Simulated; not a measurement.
**Band alignment of van der Waals layers**

Plane-wave DFT, PBE (D3 dispersion in the geometry where needed), scalar-relativistic PAW potentials, cutoff 420 eV, no spin-orbit coupling; no spin polarisation. Each layer was relaxed alone in vacuum; layers built from a prototype may never have been made or may have a lower form. Levels count down from the vacuum level.

```tsv
layer	valence top (eV)	conduction bottom (eV)
SnO (P4/nmm as a slab)	5.40	2.36
ZrS₂ (P-3m1 as a slab)	6.40	5.30
SnS (Pmn2_1 as a slab)	4.73	3.08
GaSe (P-6m2 as a slab)	5.83	3.78
```

Question: Line the vacuum levels up. What type is each pair, where do electrons and holes collect, and what gap is left across the pair?

Answer:
| pair | type | electrons | holes | highest valence top to lowest conduction bottom (eV) |
| --- | --- | --- | --- | --- |
| SnO / ZrS₂ | II (staggered) | ZrS₂ | SnO | 0.10 |
| SnO / SnS | I (straddling) | SnS | SnS | 1.65 |
| SnO / GaSe | II (staggered), close call | GaSe | SnO | 1.62 |
| ZrS₂ / SnS | III (broken) | ZrS₂ | SnS | -0.57 |
| ZrS₂ / GaSe | II (staggered) | ZrS₂ | GaSe | 0.53 |
| SnS / GaSe | II (staggered) | GaSe | SnS | 0.95 |

Electrons fall to the conduction band that lies deepest under vacuum, holes rise to the shallowest valence band. Type II parts the carriers (detectors, tunnel transistors once the gap left is small), type I gathers them (emitters), and in type III charge moves over until a dipole builds up, so the rule fails there. It holds best for weak coupling; no stack was computed, and quasiparticle corrections widen the gap of a free layer by about 1 eV or more. That can turn type III into II. A close call has an offset or a gap across the pair under 0.1 eV in size, or puts a carrier in the layer whose edges move out most (as a rule the one with the wider gap) by a margin that the corrections can undo; such pairs can change type.

Spin-orbit coupling, left out, can lift the valence top by a tenth of an eV or more in selenides, tellurides and layers of other heavy elements.

Cost: about 7.3 core-minutes for the runs cited, on Intel Xeon 6975P-C (Granite Rapids), Arm Neoverse V1 (shared hosts).